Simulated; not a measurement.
## BaTiO3: P on a Ti site

Level of theory: PBEsol, collinear spin, scalar-relativistic; plane waves to 420 eV (PAW set soft_2), k-mesh 2×2×2 shifted by half a step.

The relaxed host crystal (Kohn–Sham gap 2.14 eV):

```
Ba Ti O
1.0
     3.94992    0.00000    0.00000
     0.00000    2.82845    2.83866
     0.00000   -2.82845    2.83866
Ba Ti O
1 1 3
Direct
  0.00000 0.00363 0.00363
  0.50000 0.51648 0.51648
  0.50000 0.98148 0.49032
  0.50000 0.49032 0.98148
  0.00000 0.48799 0.48799
```

Supercell of 30 atoms, rows of the matrix [[1,-1,-1],[-1,-1,-1],[0,1,-2]] times the cell vectors; P on a Ti site at (0.500, 0.516, 0.516) in fractions of the cell above. Atoms are relaxed at the host's cell. The cell loses 1 of its 6 Ti, so this is a heavily doped crystal.

Distances from the P atom (Å), by shell of the perfect crystal:

```
shell  perfect crystal  relaxed, charge 0
  2 O             1.87               1.60
  2 O             1.98               1.86
  2 O             2.15               2.53
```

```
charge  moment of the cell (μB)  moment on P (μB)  gap of the cell on the mesh (eV)                                carriers
     0                     0.00              0.00                              0.00  in a band of the host or near its edge
```

On this mesh the host's own supercell has a gap of 2.32 eV.

At charge 0 a carrier lies in a band of the host or at its edge (levels aligned by the semicore states), so it isn't shown to be bound to the defect (semilocal functionals spread carriers too far and can miss a bound one), and no level is taken from that state.

No formation energy is given, since the neutral cell holds a carrier in a band.

Relaxed cell at charge 0:

```
BaTiO3 P_Ti charge 0
1.0
     3.9499    0.0000   -5.6773
    -3.9499    0.0000   -5.6773
     0.0000    8.4854   -2.8387
Ba P Ti O
6 1 5 18
Direct
  0.3118 0.3328 0.6667
  0.1641 0.1699 0.3363
  0.9982 0.0051 0.9973
  0.8328 0.8118 0.6667
  0.6699 0.6641 0.3363
  0.5051 0.4982 0.9973
  0.7990 0.2990 0.6672
  0.6587 0.1587 0.3296
  0.4903 0.9903 0.0003
  0.3236 0.8236 0.6663
  0.1643 0.6643 0.3292
  0.9952 0.4952 0.0074
  0.6767 0.1767 0.8179
  0.5054 0.0054 0.4985
  0.3457 0.8457 0.1617
  0.1764 0.6764 0.8287
  0.0188 0.5188 0.4813
  0.8431 0.3431 0.1748
  0.7507 0.2507 0.5183
  0.5929 0.0929 0.1672
  0.4215 0.9215 0.8328
  0.2591 0.7591 0.5009
  0.0984 0.5984 0.1627
  0.9266 0.4266 0.8541
  0.5969 0.5607 0.6669
  0.4310 0.4231 0.3322
  0.2644 0.2556 0.0011
  0.0607 0.0969 0.6669
  0.9231 0.9310 0.3322
  0.7556 0.7644 0.0011
```

Caveats: bands were filled unevenly over the k points at some point of the run; a moment set at the start was lost; the odd electron ends without a moment, so a state with one unpaired electron may lie lower; semilocal functionals make gaps too small, which shifts levels too; small supercell, so energies and levels can be off by tenths of an eV; the atoms kept the symmetry of the start, so a distorted state could lie lower.

Timing: 5 of the runs behind this took 4.2 s to 1.8 min of wall time each (median 21 s), on 8 threads of Arm Neoverse V1. For example: PBEsol single point (30 atoms), 4.2 s; PBEsol cell relaxation (5 atoms), 21 s; PBEsol phonon run, 39 s; PBEsol relaxation (30 atoms), 1.8 min. Launch command: `dft run input.yaml --threads 8 --pin off --max-ram 16384MiB --backend cpu --events-out ev --progress --plain --runs-dir out`. This isn't a like-for-like benchmark. The machines were shared, so the times are rough. The program was a development build.
